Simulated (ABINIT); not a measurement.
Crystal: BW.

```
W B
1.0
     1.58091   -4.24112    0.00000
     1.58091    4.24112    0.00000
     0.00000    0.00000    3.09513
W B
2 2
Cartesian
  1.5809 3.0145 0.7738
  1.5809 -3.0145 2.3213
  1.5809 0.5176 0.7738
  1.5809 -0.5176 2.3213
```

The cell comes from a database or a generator and needn't be the stable form of this composition.

Base run:

* Program: ABINIT 10.8.3 (patched build)
* Functional: PBEsol
* Potentials or basis: PseudoDojo NC SR PBEsol v0.4 stringent
* Cutoff: 925 eV
* k mesh: 7 × 7 × 7
* Occupations: fermi-dirac, width 0.05 eV
* Spin: no spin polarisation

Its results: band gap on the k mesh none (metal or under the smearing width); pressure -3.5 GPa; largest force 0.142 eV/Å.

Question: The run is repeated on the same cell with these changes: functional from PBEsol to LDA; potentials or basis from PseudoDojo NC SR PBEsol v0.4 stringent to PseudoDojo NC SR LDA v0.4.1 standard; cutoff from 925 eV to 816 eV. What comes out?

Answer: Band gap on the k mesh none (metal or under the smearing width); pressure -11.2 GPa; largest force 0.099 eV/Å.

Wall times with 4 atoms in the input: PBEsol single point, 43 s; LDA single point, 44 s. They ran on 4 MPI ranks of Intel Xeon Platinum 8488C (Sapphire Rapids). Launch command: `mpirun --bind-to none -np 4 abinit run.abi > log 2>&1`. This isn't a like-for-like benchmark. The hosts were shared, so the times are rough.
